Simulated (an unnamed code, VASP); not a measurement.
# Two plane-wave programs on HgSe

```
Hg Se
1.0
     0.00000    2.90461    2.93366
     2.90461    0.00000    2.93366
     2.90461    2.90461    0.00000
Hg Se
1 1
Direct
  0.00000 0.00000 0.00000
  0.50000 0.50000 0.50000
```

Change from the starting cell: strain = 0.01.

Alike in both runs: task single point; functional PBE; k mesh 8 × 8 × 8; occupations fermi-dirac, width 0.05 eV; no spin polarisation.

|  | VASP | unnamed code |
| --- | --- | --- |
| version | VASP 6.6.1 | unnamed code |
| potentials or method | VASP PAW PBE potentials, release 64 (Hg, Se) | unnamed-code PAW |
| plane-wave cutoff (eV) | 520 | 420 |
| valence electrons in the cell | 18 | 36 |

|  | VASP | unnamed code | unnamed code less VASP |
| --- | --- | --- | --- |
| gap on the k mesh at the Fermi level (eV) | none | none | - |
| pressure (GPa) | -0.7 | -0.9 | -0.25 |
| largest component of the traceless stress (GPa) | 0.07 | 0.05 | -0.016 |

A gap of «none» marks a metal or a gap that the smearing closes. The two sets of potentials don't hold the same shells in valence.

The runs have no spin-orbit coupling, so splittings on Hg are missing.

Time and hardware:

- unnamed code: 1.3 s of wall time on 2 threads of an Arm Neoverse V2, started by `dft run input.yaml --threads 2 --pin off --max-ram 5632MiB --backend cpu --events-out ev --progress --plain --runs-dir out`.

Each time is that of a single run on a host shared with other jobs, which can slow it. A run may also have computed things that aren't shown. The unnamed code was a development build.
